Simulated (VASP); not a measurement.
A run of VASP 6.6.1 is set up as follows.

The input INCAR:

```
SYSTEM = RbCl
PREC = Accurate
ENCUT = 520
EDIFF = 1E-7
ISMEAR = 0
SIGMA = 0.02
LREAL = .False.
LASPH = .True.
NELM = 100
ALGO = Fast
ISIF = 2
LWAVE = .False.
LCHARG = .False.
GGA = PE
NBANDS = 15
```

File KPOINTS:

```
regular mesh
0
Gamma
  6 6 6
  0 0 0
```

The input POSCAR:

```
RbCl
1.0
    4.0004255953      0.0000000000      0.0000000000
    0.0000000000      4.0004255953      0.0000000000
    0.0000000000      0.0000000000      4.0004255953
Rb Cl
1 1
Direct
    0.0000000000      0.0000000000      0.0000000000
    0.5000000000      0.5000000000      0.5000000000
```

Potentials or basis: VASP PAW PBE potentials, release 64 (Rb_sv, Cl).

Command:

```bash
$ cat potpaw_PBE.64/Rb_sv/POTCAR potpaw_PBE.64/Cl/POTCAR > POTCAR
$ mpirun -np 1 vasp_std > vasp.out
```

Predict the pressure.

0.0 GPa.

Estimate the band gap on the k mesh.

4.76 eV, indirect (least direct gap 4.85 eV).

A k mesh can miss the band edges. As with any semilocal functional, this PBE gap is likely too small.

Time and hardware: the PBE single point behind this (2 atoms in its input) took 18 s of wall time on one MPI rank of Intel Xeon Platinum 8488C (Sapphire Rapids). The host was shared with other jobs.
